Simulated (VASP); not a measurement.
TaN:

```xyz
4
Lattice="3.0480 0.0000 0.0000 -1.5240 2.6396 0.0000 0.0000 0.0000 4.9180" Properties=species:S:1:pos:R:3 pbc="T T T"
Ta    0.0000    0.0000    0.0000
Ta    0.0000    0.0000    2.4590
N     0.0000    1.7598    1.2295
N     1.5240    0.8799    3.6885
```

Base run:

* Program: VASP 6.6.1
* Functional: LDA
* Potentials or basis: VASP PAW LDA potentials, release 64 (Ta_pv, N)
* Cutoff: 520 eV
* k mesh: 7 × 7 × 4
* Occupations: gaussian, width 0.05 eV
* Spin: collinear spin, antiferromagnetic start
* Starting moments: [0.5, -0.5, 0.0, 0.0] μB
* Hubbard terms: Ta d U = 2 eV

Its results: band gap on the k mesh none (metal or under the smearing width); pressure 50.6 GPa; net moment 0.00 μB per cell.

Q: The run is repeated on the same cell with these changes: hubbard terms from Ta d U = 2 eV to Ta d U = 6 eV. What comes out?

A: Band gap on the k mesh none (metal or under the smearing width); pressure 65.8 GPa; net moment 0.00 μB per cell.

Caveats: the pressure on the cell as given is tens of GPa.

Of two timed runs behind this (LDA+U single point; inputs of 4 atoms), the shorter needed 23 s of wall time and the longer 25 s, on one MPI rank of Intel Xeon Platinum 8488C (Sapphire Rapids). Launch command: `mpirun -np 1 vasp_std > vasp.out`. The hosts were shared with other jobs, which can slow a run.
